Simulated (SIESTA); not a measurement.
Runs of SIESTA 5.4.2 on Li2O. The structure is cubic, space group Fm-3m (No. 225). Conventional cell: a = 4.654 Å, b = 4.654 Å, c = 4.654 Å, α = 90.00°, β = 90.00°, γ = 90.00°. O (site symmetry m-3m) is surrounded by 8 Li at 2.02 Å. Li (site symmetry -43m) is surrounded by 4 O at 2.02 Å. The cell comes from a database or a generator and needn't be the stable form of this composition.

| task | potentials or basis | cell | k mesh | optimiser | force tolerance | energy shift | gap on the mesh (eV) | pressure (GPa) |
| --- | --- | --- | --- | --- | --- | --- | --- | --- |
| relaxation of cell and atoms | PseudoDojo 0.4 standard (PBE files), DZP (energy shift 0.003 Ry; two zetas on semicore shells) | relaxed to 30 GPa | 7 × 7 × 7 | Broyden | 0.02 eV/Å | 0.003 Ry | 5.68 | 30.1 |
| band structure | PseudoDojo 0.4 standard (PBE files), DZP (energy shift 0.01 Ry) | as given | 10 × 10 × 10 | - | - | 0.01 Ry | 5.08 | -2.0 |
| relaxation of cell and atoms | PseudoDojo 0.4 standard (PBE files), DZP (energy shift 0.003 Ry; two zetas on semicore shells) | relaxed to 2 GPa | 7 × 7 × 7 | Broyden | 0.02 eV/Å | 0.003 Ry | (b) | 2.1 |
| relaxation of cell and atoms | PseudoDojo 0.4 standard (PBE files), DZP (energy shift 0.003 Ry; two zetas on semicore shells) | relaxed to 20 GPa | 7 × 7 × 7 | Broyden | 0.02 eV/Å | 0.003 Ry | (a) | 20.0 |

Alike in all rows: level PBE; no spin polarisation; smearing fermi-dirac 0.05 eV; grid cutoff 800 Ry.

Problem. Fill in the values left out.

Solution. (a) 5.57; (b) 5.25.

Caveats: the basis of atomic orbitals isn't converged, which shifts pressures, moduli and gaps; an odd mesh through Γ misses points on the zone boundary, where band edges often lie (some runs); semicore shells carry a single zeta, which can move pressures by several GPa and volumes by a few percent (some runs).

Wall times with 3 atoms in the input: PBE band structure, 40 s on one thread of Intel Xeon 6975P-C (Granite Rapids); PBE cell relaxation (3 runs), 3.2 to 9.3 min each on one thread of Arm Neoverse V2. Launch command: `siesta Li2O.fdf > Li2O.out 2>&1`. This isn't a like-for-like benchmark. The hosts were shared, so the times are rough.
